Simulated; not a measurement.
# MnRh (Pm-3m): further runs

Aim: see how the results for MnRh move with the level of theory and the settings. Levels: RPBE+D4+U, revPBE+D3(BJ). Tasks: band structure.

All numbers are computed with an electronic-structure code; they aren't measurements. Logs are shortened: lines on timing, memory, paths and dates and some standing lists are left out, and cuts for length are marked.

## (1) The structure

It takes space group Pm-3m (No. 221, cubic). Conventional cell: a = 3.044 Å, b = 3.044 Å, c = 3.044 Å, α = 90.00°, β = 90.00°, γ = 90.00°. Rh (site symmetry m-3m) is surrounded by 8 Mn at 2.64 Å. Mn (site symmetry m-3m) is surrounded by 8 Rh at 2.64 Å.

## (2) Band structure, RPBE+D4+U, collinear spin, random start

input.yaml reads:

```yaml
crystal:
  lattice:
    - [3.044, 0.0, 0.0]
    - [0.0, 3.044, 0.0]
    - [0.0, 0.0, 3.044]
  atoms:
    - { symbol: Rh, position: [0.5, 0.5, 0.5], spin: -0.25 }
    - { symbol: Mn, position: [0.0, 0.0, 0.0], spin: 1.54 }
hamiltonian:
  xc: rpbe
  pseudopotentials: { kind: paw }
  dispersion: d4
  hubbard:
    sites:
      - { species: Mn, l: d, u_eff: 6.0 }
      - { species: Rh, l: d, u_eff: 8.0 }
magnetization:
  spin_polarized: true
kpoints:
  mp_grid: { grid: [9, 9, 9] }
  band_path:
    path:
      - [[0.0, 0.0, 0.0], [0.0, 0.5, 0.0], [0.5, 0.5, 0.0], [0.0, 0.0, 0.0], [0.5, 0.5, 0.5], [0.0, 0.5, 0.0]]
      - [[0.5, 0.5, 0.0], [0.5, 0.5, 0.5]]
    npoints: 14
scf:
  occupations: { method: methfessel_paxton, width: 0.1 }
  n_extra_bands: 6
output:
  forces: true
  stress: true
  eigenvalues: true
  fatbands: false
```

Potentials or basis: built-in PAW.

Run with:

```sh
$ dft run input.yaml --threads 2 --pin off --max-ram 5632MiB --backend cpu --events-out ev --progress --plain --runs-dir out
```

Log:

```text
Warning: RAYON_NUM_THREADS=2 ignored (pool sized by the plan → 2); use --threads N
Rh: projections on atomic orbitals take those of the free atom [Ar 3d10] 4s2 4p6 4d8 5s1, of charge +0.00 (hamiltonian.pseudopotentials.projection_atoms); the dataset's partial waves leave at most 8.9e-6 of an orbital's norm unspanned inside its sphere
Mn: projections on atomic orbitals take those of the free atom [Ne] 3s2 3p6 3d5 4s2, of charge +0.00 (hamiltonian.pseudopotentials.projection_atoms); the dataset's partial waves leave at most 9.0e-7 of an orbital's norm unspanned inside its sphere
scf.n_extra_bands = 6 over 16 filled bands (N_el = 32.0): the run solves 22 bands
Engine: dft, aarch64-unknown-linux-gnu
Pseudopotentials: kind: paw
Pseudopotential: Rh, paw, valence charge 17, recommended cutoff 420 eV (normal), Rh.paw
Pseudopotential: Mn, paw, valence charge 15, recommended cutoff 420 eV (normal), Mn.paw
Functional definition: RPBE
  parameter kappa = 0.804
  parameter beta = 0.06672455060314922
  exchange = rpbe_x(kappa = kappa, mu = beta*pi^2/3)
  correlation = pbe_c(beta = beta)
Crystal: 2 atoms, lattice volume = 28.206 Å³
Basis set: ecut = 420 eV, 515 PW (Γ), exchange–correlation on 48×48×48 points (8 copies of the dense FFT grid, shifted against one another)
Bands: 22, of which v1, the nominal top of the filled ones, is band 16 counted from 1 (15 counted from 0)
Symmetry: 48 space group operations
Space group: Pm-3m (ITA 221), of the structure as read, at distance tolerance 3.0e-5 Å
Magnetic group: BNS 221.92 (UNI 1594), of the structure as read, at distance tolerance 3.0e-5 Å
k-points: 35 of 729
Non-local potential: Rh, projectors of the file, l = 0: 3, l = 1: 2, l = 2: 2, l = 3: 1
Non-local potential: Mn, projectors of the file, l = 0: 3, l = 1: 2, l = 2: 3, l = 3: 1
PAW form: soft (Blöchl's): semilocal exchange-correlation on the pseudo side does not see the compensation charge
PAW frozen core: Rh, regenerated for the run's functional, and the local potential with it (the file was generated under x = pbe(κ = 0.804, μ = 0.2195149727645171), c = pbe(β = 0.06672455060314922))
PAW frozen core: Mn, regenerated for the run's functional, and the local potential with it (the file was generated under x = pbe(κ = 0.804, μ = 0.2195149727645171), c = pbe(β = 0.06672455060314922))
PAW one-centre angular grid: Rh, 590 points (default); XC on 64 Gauss nodes
PAW one-centre angular grid: Mn, 590 points (default); XC on 64 Gauss nodes
Initial density: superposition of atomic densities (chi_scale 0.1, normalization cell)
Starting moments: Σ|m| = 1.79 μB on 2 of 2 sites
Initial wavefunctions: pseudopotential atomic-orbital guess
Functional: x = rpbe, c = pbe(β = 0.06672455060314922)
iter 1 solved again at ethr=1.95e-3 eV; its pass at ethr=3.10e-3 eV (dr2=6.24e-1 eV) is discarded
SCF iter   1: F=—  HF=-10305.364115 eV  |F-HF|=—  |Δ(HF+E_count)|=         —  Δρ=1.86e-1 (↑1.48e-1 ↓1.86e-1)  dr2=6.25e-1  dr2_m=7.18e0  M=4.084 μB ∫|m|=4.094 μB  β_m=0.30  ethr=1.95e-3  ⟨swp⟩=1.0  Hψ=7766  notcnv=0
preconditioner: auto → none  [metal: Δε(μ)=0.020 eV  Ē_g=8.227 eV  σ=0.100 eV  W_gap=0.11  n_scr=6 (ndim 8)  ℏωp=28.0 eV  f_vac=0.000  D(μ)=1.96/eV (n_scr^D=18)  sad-step TF]
SCF iter   2: F=—  HF=-10307.298784 eV  |F-HF|=—  |Δ(HF+E_count)|=    1.93e0  Δρ=1.51e-1 (↑1.47e-1 ↓1.51e-1)  dr2=1.74e-1  dr2_m=5.74e0  M=4.599 μB ∫|m|=4.601 μB  β_m=0.30  ethr=1.95e-3  ⟨swp⟩=2.0  Hψ=2226  notcnv=0
SCF iter   3: F=—  HF=-10308.722225 eV  |F-HF|=—  |Δ(HF+E_count)|=    1.42e0  Δρ=1.21e-1 (↑1.21e-1 ↓1.11e-1)  dr2=4.52e-2  dr2_m=3.49e0  M=4.718 μB ∫|m|=4.724 μB  β_m=1.00  ethr=5.45e-4  ⟨swp⟩=2.1  Hψ=2423  notcnv=0  defer=39
SCF iter   4: F=—  HF=-10309.234233 eV  |F-HF|=—  |Δ(HF+E_count)|=   5.12e-1  Δρ=1.17e-2 (↑1.17e-2 ↓1.02e-2)  dr2=6.56e-2  dr2_m=1.77e-2  M=4.896 μB ∫|m|=4.905 μB  β_m=1.00  ethr=1.41e-4  ⟨swp⟩=2.1  Hψ=3119  notcnv=0  defer=81
SCF iter   5: F=—  HF=-10309.858223 eV  |F-HF|=—  |Δ(HF+E_count)|=   6.24e-1  Δρ=8.80e-3 (↑4.39e-3 ↓8.80e-3)  dr2=2.74e-2  dr2_m=6.50e-3  M=5.015 μB ∫|m|=5.023 μB  β_m=0.30  ethr=1.41e-4  ⟨swp⟩=2.0  Hψ=3138  notcnv=0  defer=81
Mixer restart at iter 5: flushing history
spin-set hold released at iteration 5 (site moments contracting): the magnetisation degrees of freedom join the quasi-Newton model from the next iteration; the mixer history was flushed
SCF iter   6: F=—  HF=-10310.231477 eV  |F-HF|=—  |Δ(HF+E_count)|=   3.73e-1  Δρ=6.51e-3 (↑6.41e-3 ↓6.51e-3)  dr2=7.16e-3  dr2_m=7.98e-3  M=5.054 μB ∫|m|=5.062 μB  β_m=0.65  ethr=8.57e-5  ⟨swp⟩=2.3  Hψ=2798  notcnv=0  defer=80
SCF iter   7: F=—  HF=-10310.824601 eV  |F-HF|=—  |Δ(HF+E_count)|=   5.93e-1  Δρ=2.67e-2 (↑2.42e-2 ↓2.67e-2)  dr2=8.67e-1  dr2_m=1.04e-2  M=5.112 μB ∫|m|=5.125 μB  β_m=0.47  ethr=2.24e-5  ⟨swp⟩=2.9  Hψ=3540  notcnv=0  defer=80
SCF iter   8: F=—  HF=-10310.650094 eV  |F-HF|=—  |Δ(HF+E_count)|=   1.75e-1  Δρ=3.87e-3 (↑1.53e-3 ↓3.87e-3)  dr2=1.47e-3  dr2_m=1.63e-3  M=5.109 μB ∫|m|=5.124 μB  β_m=0.54  ethr=2.24e-5  ⟨swp⟩=2.3  Hψ=3546  notcnv=0  defer=80
SCF iter   9: F=—  HF=-10310.653053 eV  |F-HF|=—  |Δ(HF+E_count)|=   2.96e-3  Δρ=2.01e-3 (↑1.86e-3 ↓2.01e-3)  dr2=4.03e-4  dr2_m=7.61e-4  M=5.106 μB ∫|m|=5.123 μB  β_m=0.70  ethr=4.59e-6  ⟨swp⟩=2.0  Hψ=2897  notcnv=0  defer=79
SCF iter  10: F=—  HF=-10310.790713 eV  |F-HF|=—  |Δ(HF+E_count)|=         —  Δρ=2.21e-2 (↑1.89e-2 ↓2.21e-2)  dr2=1.51e-3  dr2_m=1.08e-1  M=4.862 μB ∫|m|=4.874 μB  β_m=1.00  ethr=1.26e-6  ⟨swp⟩=2.0  Hψ=2745  notcnv=0  defer=79
Mixer restart at iter 10: flushing history
SCF iter  11: F=—  HF=-10310.571171 eV  |F-HF|=—  |Δ(HF+E_count)|=   2.20e-1  Δρ=4.60e-3 (↑4.60e-3 ↓2.29e-3)  dr2=3.49e-3  dr2_m=2.76e-3  M=4.922 μB ∫|m|=4.927 μB  β_m=0.70  ethr=1.56e-4  ⟨swp⟩=2.2  Hψ=2222  notcnv=0  defer=79
SCF iter  12: F=—  HF=-10310.587384 eV  |F-HF|=—  |Δ(HF+E_count)|=   1.62e-2  Δρ=9.56e-3 (↑6.21e-3 ↓9.56e-3)  dr2=1.12e-2  dr2_m=1.47e-2  M=5.029 μB ∫|m|=5.033 μB  β_m=0.70  ethr=1.09e-5  ⟨swp⟩=2.2  Hψ=3273  notcnv=0  defer=80
SCF iter  13: F=—  HF=-10310.613202 eV  |F-HF|=—  |Δ(HF+E_count)|=   2.58e-2  Δρ=9.11e-3 (↑9.11e-3 ↓5.13e-3)  dr2=1.12e-2  dr2_m=1.20e-2  M=5.065 μB ∫|m|=5.070 μB  β_m=0.85  ethr=1.09e-5  ⟨swp⟩=2.1  Hψ=2929  notcnv=0  defer=80
SCF iter  14: F=—  HF=-10310.577047 eV  |F-HF|=—  |Δ(HF+E_count)|=   3.62e-2  Δρ=5.99e-3 (↑5.98e-3 ↓5.99e-3)  dr2=8.05e-4  dr2_m=9.07e-3  M=4.979 μB ∫|m|=4.983 μB  β_m=0.92  ethr=1.09e-5  ⟨swp⟩=2.0  Hψ=3069  notcnv=0  defer=80
SCF iter  15: F=—  HF=-10310.560306 eV  |F-HF|=—  |Δ(HF+E_count)|=   1.67e-2  Δρ=5.42e-3 (↑2.13e-3 ↓5.42e-3)  dr2=4.17e-3  dr2_m=3.52e-3  M=4.866 μB ∫|m|=4.872 μB  β_m=0.96  ethr=2.51e-6  ⟨swp⟩=2.0  Hψ=3132  notcnv=0  defer=79
SCF iter  16: F=—  HF=-10310.534922 eV  |F-HF|=—  |Δ(HF+E_count)|=         —  Δρ=7.87e-3 (↑4.27e-3 ↓7.87e-3)  dr2=3.61e-3  dr2_m=9.32e-3  M=4.826 μB ∫|m|=4.879 μB  ethr=2.51e-6  ⟨swp⟩=2.0  Hψ=2753  notcnv=0  defer=79
Mixer restart at iter 16: flushing history
SCF iter  17: F=—  HF=-10310.654461 eV  |F-HF|=—  |Δ(HF+E_count)|=         —  Δρ=7.38e-4 (↑6.36e-4 ↓7.38e-4)  dr2=5.56e-5  dr2_m=9.82e-5  M=5.103 μB ∫|m|=5.124 μB  β_m=0.96  ethr=1.26e-6  ⟨swp⟩=4.0  Hψ=3887  notcnv=0  defer=34
SCF iter  18: F=—  HF=-10310.654648 eV  |F-HF|=—  |Δ(HF+E_count)|=   1.87e-4  Δρ=6.47e-4 (↑6.47e-4 ↓3.60e-4)  dr2=1.23e-4  dr2_m=2.76e-5  M=5.103 μB ∫|m|=5.125 μB  β_m=0.92  ethr=1.74e-7  ⟨swp⟩=2.0  Hψ=3226  notcnv=0  defer=65
SCF iter  19: F=—  HF=-10310.654666 eV  |F-HF|=—  |Δ(HF+E_count)|=   1.77e-5  Δρ=5.85e-4 (↑5.85e-4 ↓1.93e-4)  dr2=9.82e-5  dr2_m=1.87e-5  M=5.102 μB ∫|m|=5.124 μB  β_m=0.78  ethr=1.74e-7  ⟨swp⟩=2.0  Hψ=2603  notcnv=0  defer=65
SCF iter  20: F=—  HF=-10310.653157 eV  |F-HF|=—  |Δ(HF+E_count)|=         —  Δρ=3.13e-4 (↑2.38e-4 ↓3.13e-4)  dr2=1.02e-4  dr2_m=1.22e-6  M=5.102 μB ∫|m|=5.124 μB  β_m=0.78  ethr=1.74e-7  ⟨swp⟩=2.0  Hψ=2581  notcnv=0  defer=65
Mixer restart at iter 20: flushing history
iteration 20: the input's own smearing fills from here on; a Gaussian of 0.1 eV has filled iterations ahead of it
SCF iter  21: F=—  HF=-10310.653224 eV  |F-HF|=—  |Δ(HF+E_count)|=   6.76e-5  S|Δr|=    0.00e0  Δρ=5.54e-4 (↑5.30e-4 ↓5.54e-4)  dr2=4.08e-4  dr2_m=9.96e-7  M=5.101 μB ∫|m|=5.124 μB  β_m=0.52  ethr=1.74e-7  ⟨swp⟩=2.0  Hψ=2521  notcnv=0  defer=65  recentre
SCF iter  22: F=—  HF=-10310.653136 eV  |F-HF|=—  |Δ(HF+E_count)|=   8.79e-5  S|Δr|=    0.00e0  Δρ=6.71e-5 (↑4.26e-5 ↓6.71e-5)  dr2=3.40e-6  dr2_m=2.02e-7  M=5.102 μB ∫|m|=5.124 μB  β_m=0.48  ethr=1.74e-7  ⟨swp⟩=2.0  Hψ=2518  notcnv=0  defer=65
SCF iter  23: F=—  HF=-10310.653136 eV  |F-HF|=—  |Δ(HF+E_count)|=   4.31e-7  S|Δr|=    0.00e0  Δρ=2.50e-5 (↑1.55e-5 ↓2.50e-5)  dr2=5.74e-8  dr2_m=1.01e-7  M=5.102 μB ∫|m|=5.124 μB  β_m=0.74  ethr=3.13e-10  ⟨swp⟩=4.9  Hψ=6356  notcnv=0
SCF iter  24: F=-10310.653136 eV  HF=-10310.653136 eV  |F-HF|=4.45e-9  |Δ(HF+E_count)|=   2.83e-7  S|Δr|=    0.00e0  Δρ=6.26e-6 (↑4.28e-6 ↓6.26e-6)  dr2=5.40e-9  dr2_m=5.83e-9  M=5.101 μB ∫|m|=5.124 μB  ethr=1.80e-10  ⟨swp⟩=4.2  Hψ=4766  notcnv=0
SCF 1 converged in 24 iterations: F = -10310.653136 eV  dr2 = 5.40e-9
this state was not tested for a lower state beside it, because cold or Methfessel-Paxton smearing, or corrected tetrahedra, fill the levels in a way that the test cannot read (fill_not_monotonic; see scf.lower_state_search)
NSCF: frozen V_eff on 86 k-points
SCF converged after 24 iterations
Magnetization: 5.1014 μB (18.5507 up, 13.4493 down)
Absolute magnetization: 5.1240 μB (∫|ρ↑−ρ↓|, with the PAW one-centre terms)
Spin contamination: 0.0582 ħ² per cell (⟨S²⟩ above its minimum at these occupations)
Per-site moments (μB) at R_I (Å): [(0.4308717967442656, 1.0874247982619303), (4.455736060508548, 1.0874247982619303)]
Free energy (F): -10310.653136 eV
Harris-Foulkes:  -10310.653136 eV  (|F-HF|=4.45e-9)
Internal energy: -10310.652386 eV  (E = F + TS)
E sigma→0 (E₀):  -10310.652949 eV
Entropy (-TS):   -0.000751 eV (-0.375 meV/atom)
Fermi energy:    17.683847 eV
--- Per-component energies (eV) ---
  E_band       = -350.064005
  E_kinetic    = 882.569088
  E_local      = -3497.056094  (includes V_loc(G=0)·N_el)
  E_nonlocal   = 611.926351
  E_hartree    = 1350.586851
  E_xc         = -335.717074
  E_vxc        = -423.450624  (∫ρ·V_xc dr)
  E_hubbard    = 4.070939  (on-site DFT+U / exact-exchange correction)
  E_vhub       = -43.722138  (the Hubbard potential's part of the band-sum identity)
  E_paw        = -4908.067842  (= ΣΔE_a)
  E_vpaw       = -581.504079  (= ΣTr[D̂ρ^β])
  E_aug_tail   = 0.000908  (compensation charges beyond the density's cutoff)
  E_ewald      = -4416.770166
  E_disp       = -2.041548  (pairwise vdW)
  E_core_change = -0.153798  (= ΣΔE_core)
  E_smearing   = -0.000751  (= −TS)
  E_closure    = -0.000000  (closes the sum)
  Σ components = -10310.653136   (vs F -10310.653136, Δ=0.00e0)
--- Forces (eV/Å), atoms counted from 1 ---
  atom   1  Rh     0.00000000     0.00000000    -0.00000000
  atom   2  Mn    -0.00000000    -0.00000000    -0.00000000
  max |Σ_I F_I| component: 3.06e-29 eV/Å
--- Stress (GPa, compression-positive) ---
       13.626585      -0.000000       0.000000
       -0.000000      13.626585       0.000000
        0.000000       0.000000      13.626585
  P = ⅓ Tr σ = 13.6266 GPa (136.266 kbar)
--- Band table (eV; the first three rows and the last of 70) ---
  k-point 0 ↑: bands = ["-63.8552", "-57.4088", "-32.5062", "-32.5062", "-32.5062", "-25.4076", "-25.4076", "-25.4076", "10.0350", "10.0350", "10.5409", "12.2297", "12.2297", "12.2297", "14.4453", "14.4453", "16.4066", "16.4066", "16.4066", "26.9398", "26.9398", "26.9398"]
  k-point 1 ↑: bands = ["-63.8548", "-57.4081", "-32.5117", "-32.5063", "-32.5063", "-25.4244", "-25.4078", "-25.4078", "10.1379", "10.1711", "10.7761", "12.2213", "12.2213", "12.2798", "14.3207", "14.5107", "16.1196", "16.1196", "16.3403", "25.8271", "27.4919", "27.4919"]
  k-point 2 ↑: bands = ["-63.8542", "-57.4075", "-32.5252", "-32.5063", "-32.5063", "-25.4657", "-25.4081", "-25.4081", "10.4319", "10.5502", "11.3975", "12.2091", "12.2091", "12.4146", "13.9705", "14.7394", "15.4686", "15.4686", "16.1646", "23.6357", "28.9338", "28.9338"]
  k-point 34 ↓: bands = ["-58.9164", "-57.0242", "-27.6883", "-27.6882", "-27.6882", "-25.1331", "-25.1331", "-25.1320", "12.6490", "12.7205", "12.7205", "18.2946", "18.2946", "19.9121", "20.5367", "20.5367", "23.5522", "23.5522", "26.5918", "27.7325", "27.7325", "27.9872"]
Occupation matrices written to <dir>
```

It took 5.8 s on 2 threads of Arm Neoverse V2, shared host; peak memory 0.34 GiB.

Results:

| Item | Value |
| --- | --- |
| Free energy | -10310.6531 eV |
| Pressure | 13.6 GPa |
| Band gap on the k mesh | none (metal or under the smearing width) |
| Net moment | 5.10 μB per cell |
| Absolute moment | 5.12 μB per cell |
| Site moments | Rh +0.43; Mn +4.46 μB |

Levels at the corners of the path, in eV from the Fermi level:
Spin up:
| point | band 17 | band 18 | band 19 | band 20 | band 21 | band 22 |
| --- | --- | --- | --- | --- | --- | --- |
| Γ | -1.28 | -1.28 | -1.28 | 9.26 | 9.26 | 9.26 |
| X | -3.33 | -1.91 | -1.23 | 1.51 | 14.42 | 16.28 |
| M | -1.35 | -1.09 | 1.21 | 1.21 | 8.05 | 8.49 |
| Γ | -1.28 | -1.28 | -1.28 | 9.26 | 9.26 | 9.26 |
| R | -1.02 | -1.02 | 7.86 | 8.72 | 8.72 | 8.72 |
| X | -3.33 | -1.91 | -1.23 | 1.51 | 14.42 | 16.28 |
| M | -1.35 | -1.09 | 1.21 | 1.21 | 8.05 | 8.49 |
| R | -1.02 | -1.02 | 7.86 | 8.72 | 8.72 | 8.72 |
Spin down:
| point | band 10 | band 11 | band 12 | band 13 | band 14 | band 15 | band 16 | band 17 | band 18 | band 19 |
| --- | --- | --- | --- | --- | --- | --- | --- | --- | --- | --- |
| Γ | -3.69 | -3.69 | -1.91 | -1.91 | -1.91 | 4.58 | 4.58 | 5.67 | 5.67 | 5.67 |
| X | -2.96 | -2.96 | -2.90 | -1.85 | -1.60 | 2.73 | 3.24 | 4.30 | 4.30 | 5.16 |
| M | -3.13 | -3.10 | -3.10 | 0.92 | 1.88 | 1.88 | 3.39 | 4.82 | 5.76 | 5.76 |
| Γ | -3.69 | -3.69 | -1.91 | -1.91 | -1.91 | 4.58 | 4.58 | 5.67 | 5.67 | 5.67 |
| R | -5.05 | -5.05 | 1.01 | 1.01 | 2.51 | 2.51 | 2.51 | 5.93 | 5.93 | 10.18 |
| X | -2.96 | -2.96 | -2.90 | -1.85 | -1.60 | 2.73 | 3.24 | 4.30 | 4.30 | 5.16 |
| M | -3.13 | -3.10 | -3.10 | 0.92 | 1.88 | 1.88 | 3.39 | 4.82 | 5.76 | 5.76 |
| R | -5.05 | -5.05 | 1.01 | 1.01 | 2.51 | 2.51 | 2.51 | 5.93 | 5.93 | 10.18 |

Eigenvalues of the final occupation matrices:
| site | spin | trace | eigenvalues |
| --- | --- | --- | --- |
| site 1 | 1 | 4.74 | 0.95 0.95 0.95 0.95 0.95 |
| site 1 | 2 | 4.32 | 0.76 0.76 0.93 0.93 0.93 |
| site 2 | 1 | 4.96 | 0.99 0.99 0.99 1.00 1.00 |
| site 2 | 2 | 0.26 | 0.04 0.04 0.06 0.06 0.06 |

Caveat: the magnetic or orbital state may not be the lowest; pairwise dispersion overbinds metals, which lowers pressure and volume; the PAW data sets come from PBE, with cores solved anew for the run's functional, which leaves a small shift of forces and pressure; the U is typed as a test and isn't derived for this compound; the starting moments weren't kept. The state reached can hang on the start; a lower one may exist.

## (3) Band structure, revPBE+D3(BJ), non-collinear spin, program default start

input.yaml reads:

```yaml
crystal:
  lattice:
    - [3.044, 0.0, 0.0]
    - [0.0, 3.044, 0.0]
    - [0.0, 0.0, 3.044]
  atoms:
    - { symbol: Rh, position: [0.5, 0.5, 0.5] }
    - { symbol: Mn, position: [0.0, 0.0, 0.0] }
hamiltonian:
  xc: revpbe
  pseudopotentials: { kind: paw }
  dispersion: d3bj
magnetization:
  noncollinear: true
  spin_orbit: false
kpoints:
  mp_grid: { grid: [7, 7, 7] }
  band_path:
    path:
      - [[0.0, 0.0, 0.0], [0.0, 0.5, 0.0], [0.5, 0.5, 0.0], [0.0, 0.0, 0.0], [0.5, 0.5, 0.5], [0.0, 0.5, 0.0]]
      - [[0.5, 0.5, 0.0], [0.5, 0.5, 0.5]]
    npoints: 14
scf:
  occupations: { method: methfessel_paxton, width: 0.2 }
  n_extra_bands: 6
output:
  forces: true
  stress: true
  eigenvalues: true
  fatbands: false
```

Potentials or basis: built-in PAW.

Run with:

```sh
$ dft run input.yaml --threads 2 --pin off --max-ram 5632MiB --backend cpu --events-out ev --progress --plain --runs-dir out
```

Wall time 6.6 s (2 threads of Arm Neoverse V2, shared host); peak memory 0.34 GiB.

The run converged. Its results:

| Item | Value |
| --- | --- |
| Free energy | -10311.0889 eV |
| Pressure | -26.4 GPa |
| Band gap on the k mesh | none (metal or under the smearing width) |
| Net moment | 0.00 μB per cell |
| Absolute moment | 0.00 μB per cell |

Levels at the corners of the path, in eV from the Fermi level:
```
point  band 30  band 31  band 32  band 33  band 34  band 35
    Γ     0.01     0.01     0.01     1.06     1.06     1.06
    X    -1.10    -0.73    -0.73    -0.73    -0.73    -0.06
    M     0.10     0.49     0.49     0.77     0.77     0.77
    Γ     0.01     0.01     0.01     1.06     1.06     1.06
    R    -0.17    -0.17    -0.17     0.52     0.52     0.52
    X    -1.10    -0.73    -0.73    -0.73    -0.73    -0.06
    M     0.10     0.49     0.49     0.77     0.77     0.77
    R    -0.17    -0.17    -0.17     0.52     0.52     0.52
```

Moments on the atoms (μB; x, y, z):
```
Rh  0.00 0.00 0.00
Mn  0.00 0.00 0.00
```

Caveat: so large a pressure means that the cell lies far from this level's equilibrium, or that cutoff or potentials fall short; pairwise dispersion overbinds metals, which lowers pressure and volume; the PAW data sets come from PBE, with cores solved anew for the run's functional, which leaves a small shift of forces and pressure.
